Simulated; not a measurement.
# Cd2TeSe: from the listed structure to its properties, part 2 of 4

Aim: for Cd2TeSe, find the equilibrium cell, see whether it has a gap, which orbitals make up the states near it and how charge is shared and get the carriers' masses.

DFT r2SCAN, scalar-relativistic, plane waves, PAW. The steps go on from the part before.

## (4) Changing settings: xc pbe, ecutwfc left out

input.yaml reads:

```yaml
crystal:
  lattice:
    - [4.4912704693, 0.0, 0.0]
    - [-2.2456352347, 3.8895543217, 0.0]
    - [0.0, 0.0, 7.34132967]
  atoms:
    - { symbol: Cd, position: [0.66666667, 0.33333333, 0.48369859] }
    - { symbol: Cd, position: [0.0, 0.0, 0.01510741] }
    - { symbol: Te, position: [0.0, 0.0, 0.62788681] }
    - { symbol: Se, position: [0.66666667, 0.33333333, 0.12130819] }
kpoints:
  mp_grid: { grid: [9, 9, 4] }
hamiltonian:
  xc: pbe
scf:
  occupations: { method: gaussian, width: 0.02 }
output:
  forces: true
  eigenvalues: true
  stress: true
relax:
  adjacent_minimum: "off"
  f_tol: 0.005
  max_steps: 80
  cell: { stress_tol: 0.05 }
```

Started as:

```
$ dft run input.yaml --threads 1 --pin off --max-ram 2560MiB --backend cpu --events-out ev --progress --plain --runs-dir out
```

The log of the run:

```text
Warning: RAYON_NUM_THREADS=1 ignored (pool sized by the plan → 1); use --threads N
Engine: dft, x86_64-unknown-linux-gnu
Pseudopotentials: kind: paw
Pseudopotential: Cd, paw, valence charge 20, recommended cutoff 420 eV (normal), Cd.paw
Pseudopotential: Te, paw, valence charge 16, recommended cutoff 420 eV (normal), Te.paw
Pseudopotential: Se, paw, valence charge 16, recommended cutoff 420 eV (normal), Se.paw
Functional definition: PBE
  parameter kappa = 0.804
  parameter beta = 0.06672455060314922
  exchange = pbe_x(kappa = kappa, mu = beta*pi^2/3)
  correlation = pbe_c(beta = beta)
Crystal: 4 atoms, lattice volume = 128.246 Å³
Basis set: ecut = 420 eV, 2539 PW (Γ), exchange–correlation on 64×64×100 points (8 copies of the dense FFT grid, shifted against one another)
Bands: 44, of which v1, the nominal top of the filled ones, is band 36 counted from 1 (35 counted from 0)
Symmetry: 6 space group operations
Space group: P3m1 (ITA 156), of the structure as read, at distance tolerance 5.0e-5 Å
k-points: 43 of 324 (time reversal used)
Non-local potential: Cd, projectors of the file, l = 0: 3, l = 1: 2, l = 2: 2, l = 3: 1
Non-local potential: Te, projectors of the file, l = 0: 2, l = 1: 2, l = 2: 2, l = 3: 2
Non-local potential: Se, projectors of the file, l = 0: 2, l = 1: 2, l = 2: 3, l = 3: 1
PAW form: soft (Blöchl's): semilocal exchange-correlation on the pseudo side does not see the compensation charge
PAW one-centre angular grid: Cd, 590 points (default); XC on 64 Gauss nodes
PAW one-centre angular grid: Te, 590 points (default); XC on 64 Gauss nodes
PAW one-centre angular grid: Se, 590 points (default); XC on 64 Gauss nodes
Initial density: superposition of atomic densities (neutral atoms: chi_scale 0, normalization atom), corrected by the library's trained network
Initial wavefunctions: pseudopotential atomic-orbital guess
Functional: x = pbe(κ = 0.804, μ = 0.2195149727645171), c = pbe(β = 0.06672455060314922)
SCF iter   1: F=—  HF=-28960.043361 eV  |F-HF|=—  |Δ(HF+E_count)|=         —  Δρ=1.20e-3  dr2=4.02e-3  ethr=1.77e-3  ⟨swp⟩=7.4  Hψ=7575  notcnv=0  defer=3
preconditioner: auto → Resta (q_TF=auto, 2.478 Å⁻¹)  ε∞=3.9  [insulator: Δε(μ)=0.203 eV  Ē_g=11.618 eV  σ=0.020 eV  W_gap=1.00  n_scr=34 (ndim 8)  ℏωp=19.7 eV  f_vac=0.201  D(μ)=0.00/eV (n_scr^D=0)  ε∞_Penn≈3.9]
SCF iter   2: F=—  HF=-28960.043404 eV  |F-HF|=—  |Δ(HF+E_count)|=   4.25e-5  Δρ=6.78e-4  dr2=1.20e-3  ethr=5.58e-6  ⟨swp⟩=2.3  Hψ=3249  notcnv=0  defer=117
SCF iter   3: F=—  HF=-28960.043380 eV  |F-HF|=—  |Δ(HF+E_count)|=   2.31e-5  Δρ=2.84e-4  dr2=8.57e-5  ethr=1.66e-6  ⟨swp⟩=2.0  Hψ=2773  notcnv=0  defer=117
SCF iter   4: F=—  HF=-28960.043402 eV  |F-HF|=—  |Δ(HF+E_count)|=   2.14e-5  Δρ=1.00e-4  dr2=2.08e-5  ethr=1.19e-7  ⟨swp⟩=2.0  Hψ=3043  notcnv=0  defer=117
SCF iter   5: F=—  HF=-28960.043425 eV  |F-HF|=—  |Δ(HF+E_count)|=   2.35e-5  Δρ=3.87e-5  dr2=3.27e-6  ethr=2.88e-8  ⟨swp⟩=2.0  Hψ=2517  notcnv=0  defer=117
SCF iter   6: F=—  HF=-28960.043429 eV  |F-HF|=—  |Δ(HF+E_count)|=   4.05e-6  Δρ=9.82e-6  dr2=1.88e-7  ethr=4.54e-9  ⟨swp⟩=2.0  Hψ=2549  notcnv=0  defer=117
SCF iter   7: F=-28960.043430 eV  HF=-28960.043430 eV  |F-HF|=2.05e-8  |Δ(HF+E_count)|=   4.31e-7  Δρ=3.41e-6  dr2=2.11e-8  ethr=1.39e-10  ⟨swp⟩=10.1  Hψ=8485  notcnv=0
SCF 1 converged in 7 iterations: F = -28960.043430 eV  dr2 = 2.11e-8
relax step   1: F+E_penalty+E_count = -28960.04342983 eV  Δ(F+E_penalty+E_count) = +0.000e0 eV  max|allowed force component| = 7.423e-3 eV/Å  Δτ_max = 0.0000 Å  P = +1.122 GPa  Ω = 128.246 Å³  (7 SCF iters, dr2 threshold 1.00e-7 eV, accepted)
Crystal: 4 atoms, lattice volume = 133.543 Å³
Basis set: ecut = 420 eV, 2623 PW (Γ), exchange–correlation on 64×64×100 points (8 copies of the dense FFT grid, shifted against one another)
Initial density: handed on by an earlier stage of this run
Initial wavefunctions: those handed on with the density
iter 1 solved again at ethr=7.58e-6 eV; its pass at ethr=3.10e-3 eV (dr2=5.46e-3 eV) is discarded
SCF iter   1: F=—  HF=-28960.052929 eV  |F-HF|=—  |Δ(HF+E_count)|=         —  Δρ=1.30e-3  dr2=5.34e-3  ethr=7.58e-6  ⟨swp⟩=2.6  Hψ=9724  notcnv=0
preconditioner: auto → Resta (q_TF=auto, 2.461 Å⁻¹)  ε∞=3.8  [insulator: Δε(μ)=0.099 eV  Ē_g=11.439 eV  σ=0.020 eV  W_gap=1.00  n_scr=34 (ndim 8)  ℏωp=19.3 eV  f_vac=0.216  D(μ)=0.00/eV (n_scr^D=0)  ε∞_Penn≈3.8]
SCF iter   2: F=—  HF=-28960.051642 eV  |F-HF|=—  |Δ(HF+E_count)|=   1.29e-3  Δρ=6.06e-4  dr2=1.06e-3  ethr=7.42e-6  ⟨swp⟩=2.0  Hψ=2415  notcnv=0
SCF iter   3: F=—  HF=-28960.051402 eV  |F-HF|=—  |Δ(HF+E_count)|=   2.40e-4  Δρ=2.05e-4  dr2=1.24e-4  ethr=1.47e-6  ⟨swp⟩=2.0  Hψ=3429  notcnv=0
SCF iter   4: F=—  HF=-28960.051390 eV  |F-HF|=—  |Δ(HF+E_count)|=   1.15e-5  Δρ=9.07e-5  dr2=2.64e-5  ethr=1.73e-7  ⟨swp⟩=2.0  Hψ=3081  notcnv=0
SCF iter   5: F=—  HF=-28960.051403 eV  |F-HF|=—  |Δ(HF+E_count)|=   1.31e-5  Δρ=3.27e-5  dr2=2.05e-6  ethr=3.67e-8  ⟨swp⟩=2.0  Hψ=2978  notcnv=0
SCF iter   6: F=-28960.051408 eV  HF=-28960.051408 eV  |F-HF|=4.54e-7  |Δ(HF+E_count)|=   4.31e-6  Δρ=1.47e-5  dr2=3.47e-7  ethr=5.56e-10  ⟨swp⟩=7.1  Hψ=9027  notcnv=0
SCF 2 converged in 6 iterations: F = -28960.051408 eV  dr2 = 3.47e-7
relax step   2: F+E_penalty+E_count = -28960.05140799 eV  Δ(F+E_penalty+E_count) = -7.978e-3 eV  max|allowed force component| = 4.098e-2 eV/Å  Δτ_max = 0.0104 Å  P = -0.500 GPa  Ω = 133.543 Å³  energy of the carried Pulay correction = -1.118e-3 eV  (6 SCF iters, dr2 threshold 4.00e-7 eV, accepted)
Crystal: 4 atoms, lattice volume = 131.868 Å³
Basis set: ecut = 420 eV, 2563 PW (Γ), exchange–correlation on 64×64×100 points (8 copies of the dense FFT grid, shifted against one another)
iter 1 solved again at ethr=5.94e-7 eV; its pass at ethr=3.10e-3 eV (dr2=4.27e-4 eV) is discarded
SCF iter   1: F=—  HF=-28960.054900 eV  |F-HF|=—  |Δ(HF+E_count)|=         —  Δρ=4.92e-4  dr2=4.44e-4  ethr=5.94e-7  ⟨swp⟩=2.7  Hψ=9161  notcnv=0
preconditioner: auto → Resta (q_TF=auto, 2.467 Å⁻¹)  ε∞=3.8  [insulator: Δε(μ)=0.181 eV  Ē_g=11.498 eV  σ=0.020 eV  W_gap=1.00  n_scr=34 (ndim 8)  ℏωp=19.4 eV  f_vac=0.206  D(μ)=0.00/eV (n_scr^D=0)  ε∞_Penn≈3.8]
SCF iter   2: F=—  HF=-28960.054787 eV  |F-HF|=—  |Δ(HF+E_count)|=   1.13e-4  Δρ=2.26e-4  dr2=8.45e-5  ethr=5.94e-7  ⟨swp⟩=2.3  Hψ=2370  notcnv=0
SCF iter   3: F=—  HF=-28960.054757 eV  |F-HF|=—  |Δ(HF+E_count)|=   2.97e-5  Δρ=6.04e-5  dr2=7.34e-6  ethr=1.17e-7  ⟨swp⟩=2.0  Hψ=3094  notcnv=0
SCF iter   4: F=—  HF=-28960.054758 eV  |F-HF|=—  |Δ(HF+E_count)|=   8.43e-7  Δρ=2.55e-5  dr2=1.83e-6  ethr=1.02e-8  ⟨swp⟩=2.0  Hψ=3090  notcnv=0
SCF iter   5: F=-28960.054759 eV  HF=-28960.054759 eV  |F-HF|=2.89e-7  |Δ(HF+E_count)|=   8.69e-7  Δρ=9.04e-6  dr2=1.62e-7  ethr=5.56e-10  ⟨swp⟩=3.1  Hψ=8155  notcnv=0
SCF 3 converged in 5 iterations: F = -28960.054759 eV  dr2 = 1.62e-7
relax step   3: F+E_penalty+E_count = -28960.05475926 eV  Δ(F+E_penalty+E_count) = -3.351e-3 eV  max|allowed force component| = 2.829e-3 eV/Å  Δτ_max = 0.0044 Å  P = -0.026 GPa  Ω = 131.868 Å³  energy of the carried Pulay correction = -7.727e-4 eV  (5 SCF iters, dr2 threshold 4.00e-7 eV, accepted)
Initial wavefunctions: pseudopotential atomic-orbital guess (no wavefunctions were taken with the density)
iter 1 solved again at ethr=2.13e-7 eV; its pass at ethr=3.10e-3 eV (dr2=1.53e-4 eV) is discarded
SCF iter   1: F=—  HF=-28960.049271 eV  |F-HF|=—  |Δ(HF+E_count)|=         —  Δρ=3.30e-4  dr2=5.39e-6  ethr=2.13e-7  ⟨swp⟩=3.8  Hψ=12657  notcnv=0
preconditioner: auto → Resta (q_TF=auto, 2.467 Å⁻¹)  ε∞=3.8  [insulator: Δε(μ)=0.175 eV  Ē_g=11.498 eV  σ=0.020 eV  W_gap=1.00  n_scr=34 (ndim 8)  ℏωp=19.4 eV  f_vac=0.207  D(μ)=0.00/eV (n_scr^D=0)  ε∞_Penn≈3.8]
SCF iter   2: F=—  HF=-28960.053918 eV  |F-HF|=—  |Δ(HF+E_count)|=   4.65e-3  Δρ=1.66e-4  dr2=1.01e-6  ethr=7.48e-9  ⟨swp⟩=2.1  Hψ=2875  notcnv=0
SCF iter   3: F=—  HF=-28960.055469 eV  |F-HF|=—  |Δ(HF+E_count)|=   1.55e-3  Δρ=2.55e-5  dr2=3.35e-8  ethr=1.40e-9  ⟨swp⟩=2.5  Hψ=3033  notcnv=0
SCF iter   4: F=—  HF=-28960.055504 eV  |F-HF|=—  |Δ(HF+E_count)|=   3.57e-5  Δρ=3.70e-6  dr2=2.60e-9  ethr=4.65e-11  ⟨swp⟩=2.0  Hψ=3096  notcnv=0
SCF iter   5: F=—  HF=-28960.055505 eV  |F-HF|=—  |Δ(HF+E_count)|=   6.81e-7  Δρ=5.72e-7  dr2=4.81e-10  ethr=3.61e-12  ⟨swp⟩=2.0  Hψ=3093  notcnv=0
SCF iter   6: F=—  HF=-28960.055505 eV  |F-HF|=—  |Δ(HF+E_count)|=   1.59e-9  Δρ=1.99e-7  dr2=7.29e-11  ethr=1.00e-12  ⟨swp⟩=2.0  Hψ=2414  notcnv=0
SCF iter   7: F=-28960.055505 eV  HF=-28960.055505 eV  |F-HF|=2.91e-11  |Δ(HF+E_count)|=  7.17e-10  Δρ=5.55e-8  dr2=8.99e-12  ethr=1.00e-12  ⟨swp⟩=4.9  Hψ=6031  notcnv=0
SCF 4 converged in 7 iterations: F = -28960.055505 eV  dr2 = 8.99e-12
relax step   4: F+E_penalty+E_count = -28960.05550504 eV  Δ(F+E_penalty+E_count) = -7.458e-4 eV  max|allowed force component| = 2.819e-3 eV/Å  Δτ_max = 0.0000 Å  P = -0.029 GPa  Ω = 131.868 Å³  stress off target by 3.26e-2 GPa  SCF on the basis re-selected at this cell (its energy is not comparable with the rows above)  (7 SCF iters)
basis re-selected at this cell: Δ(F+E_penalty+E_count) = -7.458e-4 eV, ΔP = -0.003 GPa vs the last step (what re-selecting the basis moved, of the pressure what is left beyond the Pulay correction that the steps carried, after the strain that the cell walked since its last selection, with what the two solves' SCF thresholds leave and, on support functions, any second-order correction that the steps lacked; it is no measure of the basis error at this ecutwfc). This SCF's stress stands 3.26e-2 GPa from its target on what of the cell is left free (relax.cell.stress_tol is 5.00e-2 GPa) and its largest allowed force component is 2.82e-3 eV/Å (relax.f_tol is 5.00e-3 eV/Å): within both
SCF converged after 7 iterations
Free energy (F): -28960.055505 eV
Harris-Foulkes:  -28960.055505 eV  (|F-HF|=2.91e-11)
Internal energy: -28960.055505 eV  (E = F + TS)
E sigma→0 (E₀):  -28960.055505 eV
Fermi energy:    6.939878 eV
--- Per-component energies (eV) ---
  E_band       = -1729.823461
  E_kinetic    = 1307.186634
  E_local      = -12136.951817  (includes V_loc(G=0)·N_el)
  E_nonlocal   = -838.693571
  E_hartree    = 5912.800147
  E_xc         = -580.878615
  E_vxc        = -644.062558  (∫ρ·V_xc dr)
  E_paw        = -14741.122692  (= ΣΔE_a)
  E_vpaw       = -1242.901662  (= ΣTr[D̂ρ^β])
  E_aug_tail   = -0.000762  (compensation charges beyond the density's cutoff)
  E_ewald      = -7882.394828
  E_smearing   = -0.000000  (= −TS)
  E_closure    = 0.000000  (closes the sum)
  Σ components = -28960.055505   (vs F -28960.055505, Δ=0.00e0)
--- Forces (eV/Å), atoms counted from 1 ---
  atom   1  Cd    -0.00000000     0.00000000     0.00228325
  atom   2  Cd     0.00000000    -0.00000000     0.00192377
  atom   3  Te     0.00000000    -0.00000000    -0.00281859
  atom   4  Se    -0.00000000     0.00000000    -0.00138864
  max |Σ_I F_I| component: 2.08e-7 eV/Å
--- Stress (GPa, compression-positive) ---
       -0.032562       0.000000       0.000000
        0.000000      -0.032562       0.000000
        0.000000       0.000000      -0.022216
  P = ⅓ Tr σ = -0.0291 GPa (-0.291 kbar)
--- Band table (eV; the first three rows and the last of 43) ---
  k-point 0: bands = ["-95.1972", "-95.0725", "-56.2743", "-56.2583", "-56.2583", "-56.1419", "-56.1419", "-56.1260", "-40.1507", "-40.1507", "-40.1402", "-40.1402", "-40.1394", "-29.0115", "-29.0035", "-29.0035", "-28.9869", "-28.9869", "-5.6137", "-3.8932", "-1.3161", "-1.3161", "-1.2882", "-1.1855", "-1.1855", "-1.0889", "-1.0889", "-0.9694", "-0.9694", "-0.7561", "2.5736", "5.7809", "5.7809", "6.5427", "6.8523", "6.8523", "7.0259", "8.7668", "11.8422", "11.8422", "12.1005", "12.9502", "12.9502", "14.0915"]
  k-point 1: bands = ["-95.1972", "-95.0725", "-56.2743", "-56.2583", "-56.2583", "-56.1419", "-56.1419", "-56.1260", "-40.1507", "-40.1507", "-40.1402", "-40.1402", "-40.1394", "-29.0115", "-29.0035", "-29.0035", "-28.9869", "-28.9869", "-5.6059", "-3.8976", "-1.3148", "-1.3148", "-1.2534", "-1.1908", "-1.1908", "-1.0846", "-1.0846", "-0.9702", "-0.9702", "-0.8891", "3.0103", "5.3846", "5.8316", "5.8316", "6.7831", "6.7831", "7.9354", "8.9785", "11.6949", "11.9381", "11.9381", "12.6993", "12.6993", "13.3885"]
  k-point 2: bands = ["-95.1972", "-95.0725", "-56.2743", "-56.2583", "-56.2583", "-56.1419", "-56.1419", "-56.1260", "-40.1507", "-40.1507", "-40.1402", "-40.1402", "-40.1394", "-29.0114", "-29.0035", "-29.0035", "-28.9869", "-28.9869", "-5.5980", "-3.9021", "-1.3133", "-1.3133", "-1.1961", "-1.1961", "-1.1682", "-1.0805", "-1.0805", "-1.0629", "-0.9710", "-0.9710", "4.0199", "4.1122", "5.8904", "5.8904", "6.7059", "6.7059", "8.3314", "9.2467", "11.6197", "12.1807", "12.1807", "12.3212", "12.3212", "12.5286"]
  k-point 42: bands = ["-95.1972", "-95.0725", "-56.2743", "-56.2584", "-56.2584", "-56.1419", "-56.1419", "-56.1260", "-40.1507", "-40.1507", "-40.1403", "-40.1402", "-40.1393", "-29.0111", "-29.0037", "-29.0036", "-28.9866", "-28.9865", "-5.4009", "-3.6005", "-1.2263", "-1.2205", "-1.1668", "-1.1222", "-1.0927", "-1.0762", "-0.9974", "-0.9900", "-0.7374", "-0.5092", "2.6820", "2.8205", "4.2600", "4.6360", "5.4538", "5.7947", "9.7450", "9.9721", "11.6872", "11.9392", "12.4528", "12.9323", "14.2804", "14.7541"]
--- Relaxed structure (3 steps of the walk, 3 accepted, 1 SCFs on fresh bases) ---
  F+E_penalty+E_count = -28960.05550504 eV   max|allowed force component| = 2.819e-3 eV/Å   (the final SCF, on the basis selected at the relaxed cell)
  cell:  # Å, volume = 131.8682 Å³
    - [4.531146319799106, 2.91238065200423e-11, 4.2367355811788967e-20]
    - [-2.265573159924775, 3.924087821195832, 6.6196882940596074e-18]
    - [6.925272660019587e-20, 1.2534297353964302e-17, 7.416399717884805]
  atoms:
    - { symbol: Cd, position: [0.6666666666666666, 0.3333333333333333, 0.4840322179949829] }
    - { symbol: Cd, position: [1.84401014628115e-17, -1.8643966061253587e-17, 0.014304261101075556] }
    - { symbol: Te, position: [1.847631494319497e-17, -1.8564128557608038e-17, 0.6275408577931657] }
    - { symbol: Se, position: [0.6666666666666666, 0.3333333333333333, 0.12212366311077583] }
```

Wall time 45 s (1 thread of Intel Xeon 6975P-C (Granite Rapids), shared host); peak memory 0.62 GiB.

| run | ending | energy change | pressure (GPa) | gap (eV) | force (eV/Å) | cycles | time |
| --- | --- | --- | --- | --- | --- | --- | --- |
| step 3 | converged | - | 0.0 | 0.67 | 0.00 | - | 74 s |
| variant | converged | not comparable | 0.0 | 0.17 | 0.00 | - | 45 s |

Total energies don't compare across a change of functional; the gap on the mesh goes from 0.67 to 0.17 eV and the final volume goes from 127.95 to 131.87 Å³. The cutoff changed too. Cost: 45 s against 74 s.

[end of part 2 of 4]
